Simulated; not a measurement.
The geometry is COD entry 1522740, unchecked; take it as a test cell. The listed cell was then made from it by scaling, straining or moving an atom.

An input for HfIr3: DFT, LDA, PAW with the program's default frozen-core files, scalar-relativistic. The PAW files were made with PBE; their cores are remade for this functional.

Command: `dft run input.yaml --threads 1 --pin off --max-ram 4096MiB --backend cpu --events-out ev --progress --plain --runs-dir out` The run took 25 s on 1 thread of Arm Neoverse V1, on a shared host, peak memory 0.57 GiB.

```yaml
crystal:
  lattice:
    - [4.00452, 0.0, 0.0]
    - [0.0, 4.00452, 0.0]
    - [0.0, 0.0, 3.926]
  atoms:
    - { symbol: Hf, position: [0.0, 0.0, 0.0] }
    - { symbol: Ir, position: [0.0, 0.5, 0.5] }
    - { symbol: Ir, position: [0.5, 0.0, 0.5] }
    - { symbol: Ir, position: [0.5, 0.5, 0.0] }
kpoints:
  mp_grid: { grid: [11, 11, 11] }
scf:
  occupations: { method: fermi_dirac, width: 0.05 }
hamiltonian:
  xc: lda
  pseudopotentials: { kind: paw }
output:
  forces: true
  stress: true
  eigenvalues: true
  efg: { contact_densities: true }
```

The results part of the log:

```
SCF 1 converged in 7 iterations: F = -50470.017892 eV  dr2 = 2.18e-8
  greatest PAW one-centre occupation: 1.000 electrons in one spin orbital (limit 2), on the Ir atom at site 3 (counted from 0), in its partial waves of l = 0
SCF converged after 7 iterations
Free energy (F): -50470.017892 eV
Harris-Foulkes:  -50470.017892 eV  (|F-HF|=1.19e-8)
Internal energy: -50469.992789 eV  (E = F + TS)
E sigma→0 (E₀):  -50470.005340 eV
Entropy (-TS):   -0.025103 eV (-6.276 meV/atom)
Fermi energy:    23.333213 eV
--- Per-component energies (eV) ---
  E_band       = -187.536166
  E_kinetic    = 2291.945740
  E_local      = -8146.963510  (includes V_loc(G=0)·N_el)
  E_nonlocal   = -992.382875
  E_hartree    = 3563.813134
  E_xc         = -1096.964498
  E_vxc        = -1166.410792  (∫ρ·V_xc dr)
  E_paw        = -33545.893416  (= ΣΔE_a)
  E_vpaw       = 698.648086  (= ΣTr[D̂ρ^β])
  E_aug_tail   = 0.000170  (compensation charges beyond the density's cutoff)
  E_ewald      = -12547.239582
  E_core_change = 3.692049  (= ΣΔE_core)
  E_smearing   = -0.025103  (= −TS)
  E_closure    = -0.000000  (closes the sum)
  Σ components = -50470.017892   (vs F -50470.017892, Δ=0.00e0)
--- Forces (eV/Å), atoms counted from 1 ---
  atom   1  Hf     0.00000000     0.00000000     0.00000000
  atom   2  Ir     0.00000000     0.00000000     0.00000000
  atom   3  Ir     0.00000000     0.00000000     0.00000000
  atom   4  Ir    -0.00000000    -0.00000000     0.00000000
  max |Σ_I F_I| component: 1.10e-28 eV/Å
--- Stress (GPa, compression-positive) ---
      -17.981310       0.000000       0.000000
        0.000000     -17.981310       0.000000
        0.000000       0.000000     -14.399659
  P = ⅓ Tr σ = -16.7874 GPa (-167.874 kbar)
--- PAW observables at the nuclei: V_zz in 10²¹ V/m², potentials from the cell's mean, atoms counted from 1 ---
  atom   1  Hf V_zz =    -0.003165   η = 0.0000   by run symmetry: allowed
            electrostatic potential = -14192.168844 V   contact ρ = 7500244.087065 e/Å³
  atom   2  Ir V_zz =    -0.854404   η = 0.9893   by run symmetry: allowed
            electrostatic potential = -15795.213859 V   contact ρ = 11123791.827887 e/Å³
  atom   3  Ir V_zz =    -0.854404   η = 0.9893   by run symmetry: allowed
            electrostatic potential = -15795.213859 V   contact ρ = 11123791.827887 e/Å³
  atom   4  Ir V_zz =    +1.666478   η = 0.0000   by run symmetry: allowed
            electrostatic potential = -15795.202761 V   contact ρ = 11123789.972104 e/Å³
--- Band table (eV; the first three rows and the last of 126) ---
  k-point 0: bands = ["-68.6198", "-68.5803", "-68.5786", "-37.8906", "-25.5968", "-25.5868", "-25.5868", "-25.3444", "-25.3390", "-25.3390", "-25.2259", "-25.2201", "-25.2201", "-6.6046", "-6.6046", "-6.6022", "12.1203", "12.1203", "12.1210", "12.1249", "12.1249", "12.1250", "12.1314", "14.0612", "17.2782", "17.2792", "17.3064", "17.8616", "17.8821", "17.8821", "21.1063", "21.1063", "21.3135", "23.2103", "23.4447", "24.5591", "24.9824", "25.1523", "25.1523", "26.0515", "26.0515", "26.4330", "27.8013", "27.9555", "29.6472", "29.8401", "29.8401"]
  k-point 1: bands = ["-68.6191", "-68.5810", "-68.5786", "-37.8906", "-25.5896", "-25.5822", "-25.5822", "-25.3449", "-25.3400", "-25.3400", "-25.2336", "-25.2238", "-25.2238", "-6.6094", "-6.6059", "-6.6059", "12.1199", "12.1200", "12.1200", "12.1236", "12.1248", "12.1248", "12.1307", "14.1836", "17.3489", "17.3781", "17.3795", "17.9106", "17.9585", "17.9585", "21.1586", "21.1586", "21.2289", "23.2286", "23.3444", "24.4506", "24.4827", "24.4827", "24.9829", "25.7772", "26.4696", "26.4696", "27.7281", "28.0604", "29.6237", "29.8401", "29.8401"]
  k-point 2: bands = ["-68.6167", "-68.5833", "-68.5786", "-37.8907", "-25.5690", "-25.5690", "-25.5687", "-25.3460", "-25.3434", "-25.3434", "-25.2562", "-25.2337", "-25.2337", "-6.6285", "-6.6093", "-6.6093", "12.1169", "12.1191", "12.1191", "12.1198", "12.1248", "12.1248", "12.1290", "14.5427", "17.4913", "17.6317", "17.6686", "18.0542", "18.1857", "18.1857", "20.9913", "21.3039", "21.3039", "23.0548", "23.2729", "23.4787", "23.4787", "24.1284", "24.5025", "24.9841", "26.5805", "26.5805", "27.5186", "27.9210", "29.5661", "30.1798", "30.1798"]
  k-point 125: bands = ["-68.5973", "-68.5907", "-68.5903", "-37.8886", "-25.7201", "-25.5362", "-25.5360", "-25.5205", "-25.2692", "-25.2593", "-25.2264", "-25.2116", "-25.2113", "-6.6395", "-6.6327", "-6.6315", "12.1189", "12.1205", "12.1206", "12.1236", "12.1237", "12.1244", "12.1272", "16.9717", "17.0337", "17.0348", "17.5261", "20.2516", "20.3798", "20.4483", "21.0303", "21.1266", "21.2204", "21.6261", "21.8849", "23.0110", "23.5963", "23.6135", "23.9767", "24.5995", "25.0244", "25.0621", "26.9722", "27.0460", "27.3385", "28.7787", "28.9094"]
```
